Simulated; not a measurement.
**InP (F-43m) under several functionals**

**Experimental background.**

From a printed reference work, data compilation, for a bulk crystal of InP at 291.15 K: lattice constant a 5.86875 Å.

Plane-wave DFT with scalar-relativistic PAW potentials. The same structure was relaxed (cell and atoms, symmetry kept) in separate runs at each level. No spin polarisation.

| level | cutoff (eV) | k mesh | V (Å³/atom) | a (Å) | gap (eV) | B0 (GPa) |
| --- | --- | --- | --- | --- | --- | --- |
| PBEsol | 420 | 10×10×10 | 25.389 | 5.878 | 0.57 | – |
| PBE+D3(BJ) | 420 | 10×10×10 | 25.602 | 5.895 | 0.62 | – |
| r2SCAN | 500 | 8×8×8 | 25.766 | 5.907 | 1.03 | 68 |
| PBE | 420 | 10×10×10 | 26.465 | 5.960 | 0.44 | 59 |

Question: Where does LDA (420 eV, k mesh 10×10×10) fall?

Answer: V (Å³/atom) 24.732, a (Å) 5.827, gap (eV) 0.58. Its volume is the smallest of the set. The usual order of volumes, LDA < PBEsol < PBE, holds here (24.732, 25.389, 26.465 Å³/atom). As a rule LDA overbinds; PBEsol, built on the gradient expansion of slowly varying densities, lies between LDA and PBE; PBE's stronger gradient term for exchange weakens bonds. Adding D3 to PBE changes the volume by -3.3 %; the term is attractive, so it pulls cells in. r2SCAN lies 2.6 % under PBE in volume. B0 goes from 68.2 to 59.5 GPa as the volume grows by 2.7 %; on one curve with B' = 4.6 the volume alone, B ∝ V^(−B'), would give 60.3 GPa, and the rest of the difference is the functional's own stiffness. Each gap belongs to its own cell, so it mixes the functional's effect with that of the volume; gaps are the least found on the k mesh or on a band path.

For PBE: Against the measured lattice constant a of InP, 5.86875 Å (291.15 K; a printed reference work, data compilation), the calculated 5.960 Å is off by +1.6 %. The calculations are for 0 K without zero-point motion.

Wall times with 2 atoms in the input, where recorded: PBE single point (7 runs), 3.4 to 4.5 s each on one thread; PBE cell relaxation, 3.9 s on 2 threads; r2SCAN single point (4 runs), 4.9 to 6.1 s each on one thread; PBEsol cell relaxation, 15 s on one thread; r2SCAN cell relaxation, 23 s on one thread; PBE+D3(BJ) cell relaxation, 26 s on one thread; LDA cell relaxation, 27 s on one thread. They ran on various Arm Neoverse and Intel Xeon processors. Each time covers all that its run computed. The hosts were shared, and the program was a development build.
